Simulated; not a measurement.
## LaCo5 under changes of volume

One of the cells (14.957 Å³/atom); the others are scaled copies at fixed shape and fractional positions:

```
CELL_PARAMETERS angstrom
5.10900 0.00000 0.00000
-2.55450 4.42452 0.00000
0.00000 0.00000 3.97000
ATOMIC_POSITIONS crystal
La 0.00000 0.00000 0.00000
Co 0.00000 0.50000 0.50000
Co 0.50000 0.50000 0.50000
Co 0.50000 0.00000 0.50000
Co 0.66667 0.33333 0.00000
Co 0.33333 0.66667 0.00000
```

| Property | Result |
| --- | --- |
| Program | unnamed code |
| Functional | PBE |
| Potentials or basis | built-in PAW |
| Cutoff | 420 eV (not typed: the program's choice for these potentials) |
| k mesh | 6 × 6 × 7 |
| Occupations | fermi-dirac, width 0.05 eV |
| Spin | collinear spin, ferromagnetic start |
| Starting moments | [0.0, 2.0, 2.0, 2.0, 2.0, 2.0] μB |

| volume (Å³/atom) | energy over the lowest point (meV/atom) | pressure (GPa) | moment (μB per cell) |
| --- | --- | --- | --- |
| 14.059 | 8.38 | 5.4 | 6.94 |
| 14.359 | ? | ? | ? |
| 14.658 | 0.00 | -0.7 | 7.07 |
| 14.957 | 3.90 | -3.3 | 7.10 |
| 15.256 | 12.47 | -5.6 | 7.14 |
| 15.555 | 25.21 | -7.7 | 7.18 |
| 15.854 | 41.56 | -9.5 | 7.24 |

What does the run at 14.359 Å³/atom give?

Energy over the lowest point 1.32 meV/atom; pressure 2.2 GPa; moment 7.02 μB per cell.

Worked out: A Birch-Murnaghan fit of order 3 (a polynomial in V^(-2/3)) to the other rows has its minimum at 14.58 Å³/atom with B0 = V·E''(V) = 140 GPa and B' = 4.6 at fixed shape and positions, which overstates the stiffness. It gives 1.25 meV/atom at 14.359 Å³/atom, against the run's 1.32, and -dE/dV = 2.2 GPa, against 2.2. A parabola through the other rows of the moment, of slope 0.179 μB per Å³/atom there, gives 7.00 μB, against the run's 7.02.

Energies are extrapolated to zero smearing.

Timing: 7 timed runs behind this (PBE single point; inputs of 6 atoms) needed 18 to 20 s of wall time each (median 19 s), on 2 threads of Arm Neoverse V2. Launch command: `dft run input.yaml --threads 2 --pin off --max-ram 5120MiB --backend cpu --events-out ev --progress --plain --runs-dir out`. The hosts were shared with other jobs. The program was a development build.
